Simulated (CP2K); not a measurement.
# InRh under changes of volume

One of the cells (16.323 Å³/atom); the others are scaled copies at fixed shape and fractional positions:

```
In Rh
1.0
     3.19600    0.00000    0.00000
     0.00000    3.19600    0.00000
     0.00000    0.00000    3.19600
In Rh
1 1
Direct
  0.50000 0.50000 0.50000
  0.00000 0.00000 0.00000
```

* Program: CP2K 2026.2
* Functional: PBE
* Potentials or basis: POTENTIAL_UZH In GTH-PBE-q13, Rh GTH-PBE-q17; TZVP-MOLOPT-PBE-GTH basis
* Density cutoff: 6123 eV
* k mesh: 8 × 8 × 8
* Occupations: fermi-dirac, width 0.05 eV
* Spin: no spin polarisation

```tsv
volume (Å³/atom)	energy over the lowest point (meV/atom)	pressure (GPa)
15.343	112.30	22.4
15.670	72.25	17.2
15.996	41.99	12.6
16.323	20.56	8.5
16.649	6.99	4.9
16.976	?	?
17.302	0.00	-1.2
```

Problem. What does the run at 16.976 Å³/atom give?

Solution. Energy over the lowest point 0.41 meV/atom; pressure 1.7 GPa.

Worked out: A Birch-Murnaghan fit of order 3 (a polynomial in V^(-2/3)) to the other rows has its minimum at 17.16 Å³/atom with B0 = V·E''(V) = 151 GPa and B' = 4.9. It gives 0.36 meV/atom at 16.976 Å³/atom, against the run's 0.41, and -dE/dV = 1.6 GPa, against 1.7.

Energies are extrapolated to zero smearing.

Caveats: the basis of atomic orbitals isn't converged, which shifts pressures, moduli and gaps.

Timing: 7 timed runs behind this (PBE single point; inputs of 2 atoms) took 76 s to 1.9 min of wall time each (median 94 s), on one thread of Intel Xeon Platinum 8488C (Sapphire Rapids). Launch command: `OMP_NUM_THREADS=1 cp2k.psmp -i inrh_eos.inp -o inrh_eos.out`. The hosts were shared with other jobs, which can slow a run.
